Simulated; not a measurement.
An input:

```yaml
crystal:
  lattice:
    - [0.0, 2.5422164298, 2.5422164298]
    - [2.5422164298, 0.0, 2.5422164298]
    - [2.5422164298, 2.5422164298, 0.0]
  atoms:
    - { symbol: Th, position: [0.0, 0.0, 0.0] }
hamiltonian:
  xc: r2scan
  pseudopotentials:
    kind: paw_fr
    paw:
      Th: "pseudopotentials/Th.paw"
basis:
  ecutwfc: 500
  fft_grid_basis: typed
kpoints:
  mp_grid: { grid: [11, 11, 11], shift: [0, 0, 0] }
magnetization:
  noncollinear: true
  spin_orbit: true
scf:
  occupations: { method: fermi_dirac, width: 0.1 }
```

Terminal output

```
Engine: dft, x86_64-unknown-linux-gnu
Pseudopotentials: kind: paw_fr
Pseudopotential: Th, paw_fr, valence charge 12, recommended cutoff 500 eV (meta_gga) 
Functional definition: r2SCAN
  parameter k0 = 0.174
  parameter k1 = 0.065
  parameter a1 = 4.9479
  exchange = r2scan_x(k0 = k0, k1 = k1, a1 = a1)
  correlation = r2scan_c
non-collinear run that drives no moment, with spin-orbit: no starting moment large enough to seed its density (crystal.atoms[].spin), no starting occupations that ask for one, no magnetisation constraint and no magnetic field, so the semilocal B_xc is pinned to zero
Crystal: 1 atoms, lattice volume = 32.860 Å³
Basis set: ecut = 500 eV, 869 PW (Γ), exchange–correlation on 108×108×108 points (64 copies of the dense FFT grid, shifted against one another)
Bands: 20, of which v1, the nominal top of the filled ones, is band 12 counted from 1 (11 counted from 0)
Symmetry: 48 space group operations + 48 with time reversal
Magnetic group: BNS 225.117 (UNI 1619), of the structure as read, at distance tolerance 3.2e-5 Å
k-points: 56 of 1331
Projection manifold: j_resolved (fully-relativistic pseudo-atomic orbitals)
Non-local potential: Th, projectors of the file, l = 0: 3, l = 1: 4, l = 2: 4, l = 3: 6
PAW form: soft (Blöchl's): semilocal exchange-correlation on the pseudo side does not see the compensation charge
PAW frozen core: Th, regenerated for the run's functional (the file was generated under x = pbe(κ = 0.804, μ = 0.2195149727645171), c = pbe(β = 0.06672455060314922))
PAW one-centre angular grid: Th, 974 points (default); XC on 224 Gauss nodes
Initial density: superposition of atomic densities (chi_scale 0.1, normalization cell)
Initial wavefunctions: pseudopotential atomic-orbital guess
Functional: x = r2scan, c = r2scan; τ floored in thin density (d = 2e-4 eV/Å³)
SCF iter   1: F=—  HF=-13213.580997 eV  |F-HF|=—  |Δ(HF+E_count)|=         —  Δρ=3.36e-2  dr2=5.67e-1  dr2_τ=1.78e-3  dr2_m=0.00e0 (ungated)  ethr=3.10e-3  |M|=0.00e0 ∫|m|=0.00e0 μB  |m|>n=0.0e0 m-floor=0.0e0 τ_xc=0.0e0  β_m=0.30  ⟨swp⟩=4.2  Hψ=3179  notcnv=0
SCF iter   2: F=—  HF=-13213.511676 eV  |F-HF|=—  |Δ(HF+E_count)|=   6.93e-2  Δρ=2.50e-2  dr2=3.16e-1  dr2_τ=1.93e-3  dr2_m=0.00e0 (ungated)  ethr=3.10e-3  |M|=0.00e0 ∫|m|=0.00e0 μB  |m|>n=0.0e0 m-floor=0.0e0 τ_xc=0.0e0  β_m=0.65  ⟨swp⟩=2.3  Hψ=998  notcnv=0  defer=4
SCF iter   3: F=—  HF=-13213.388064 eV  |F-HF|=—  |Δ(HF+E_count)|=   1.24e-1  Δρ=2.06e-3  dr2=9.07e-4  dr2_τ=4.73e-5  dr2_m=0.00e0 (ungated)  ethr=2.64e-3  |M|=0.00e0 ∫|m|=0.00e0 μB  |m|>n=0.0e0 m-floor=0.0e0 τ_xc=0.0e0  β_m=0.74  ⟨swp⟩=3.3  Hψ=1368  notcnv=0  defer=4
SCF iter   4: F=—  HF=-13213.391823 eV  |F-HF|=—  |Δ(HF+E_count)|=   3.76e-3  Δρ=6.45e-4  dr2=9.13e-5  dr2_τ=2.24e-6  dr2_m=0.00e0 (ungated)  ethr=7.56e-6  |M|=0.00e0 ∫|m|=0.00e0 μB  |m|>n=0.0e0 m-floor=0.0e0 τ_xc=0.0e0  β_m=0.79  ⟨swp⟩=2.0  Hψ=1019  notcnv=0  defer=4
SCF iter   5: F=—  HF=-13213.391896 eV  |F-HF|=—  |Δ(HF+E_count)|=   7.30e-5  Δρ=1.30e-4  dr2=3.23e-6  dr2_τ=2.45e-8  dr2_m=0.00e0 (ungated)  ethr=7.60e-7  |M|=0.00e0 ∫|m|=0.00e0 μB  |m|>n=0.0e0 m-floor=0.0e0 τ_xc=0.0e0  β_m=0.89  ⟨swp⟩=2.0  Hψ=900  notcnv=0  defer=4
SCF iter   6: F=—  HF=-13213.391904 eV  |F-HF|=—  |Δ(HF+E_count)|=   8.00e-6  Δρ=2.97e-5  dr2=2.05e-7  dr2_τ=3.40e-9  dr2_m=0.00e0 (ungated)  ethr=2.70e-8  |M|=0.00e0 ∫|m|=0.00e0 μB  |m|>n=0.0e0 m-floor=0.0e0 τ_xc=0.0e0  β_m=0.95  ⟨swp⟩=2.1  Hψ=884  notcnv=0
SCF iter   7: F=-13213.391904 eV  HF=-13213.391904 eV  |F-HF|=1.53e-9  |Δ(HF+E_count)|=   4.17e-7  Δρ=3.02e-6  dr2=2.63e-9  dr2_τ=8.65e-11  dr2_m=0.00e0 (ungated)  ethr=8.33e-10  |M|=0.00e0 ∫|m|=0.00e0 μB  |m|>n=0.0e0 m-floor=0.0e0 τ_xc=0.0e0  ⟨swp⟩=3.0  Hψ=1272  notcnv=0
SCF 1 converged in 7 iterations: F = -13213.391904 eV  dr2 = 2.63e-9
SCF converged after 7 iterations
Magnetization: |M| = 0.0000 μB,  M = (+0.0000, +0.0000, +0.0000) μB
Absolute magnetization: 0.0000 μB (∫|m|)
  site 0: m = (+0.0000, +0.0000, +0.0000) μB, |m| = 0.0000 μB  (R = 1.48 Å)
Free energy (F): -13213.391904 eV
Harris-Foulkes:  -13213.391904 eV  (|F-HF|=1.53e-9)
Internal energy: -13213.351228 eV  (E = F + TS)
E sigma→0 (E₀):  -13213.371566 eV
Entropy (-TS):   -0.040676 eV (-40.676 meV/atom)
Fermi energy:    15.470179 eV
--- Per-component energies (eV) ---
  E_band       = -13.646759
  E_kinetic    = 226.171563
  E_local      = -325.521332  (includes V_loc(G=0)·N_el)
  E_nonlocal   = 153.450452
  E_hartree    = 79.937703
  E_xc         = -373.558635
  E_vxc        = -195.453089  (∫ρ·V_xc dr)
  E_paw        = -12039.088356  (= ΣΔE_a)
  E_vpaw       = -42.360648  (= ΣTr[D̂ρ^β])
  E_aug_tail   = -0.000000  (compensation charges beyond the density's cutoff)
  E_vtau       = 10.191384  (kinetic-family band-sum trace: ∫τ·v_τ [+ j·A + Jᵃ·Aᵃ] dr)
  E_ewald      = -934.906232
  E_core_change = 0.163609  (= ΣΔE_core)
  E_smearing   = -0.040676  (= −TS)
  E_closure    = 0.000000  (closes the sum)
  Σ components = -13213.391904   (vs F -13213.391904, Δ=0.00e0)
```

The run behind this took 3.1 s of wall time on 4 threads (processor not recorded). The program was a development build.
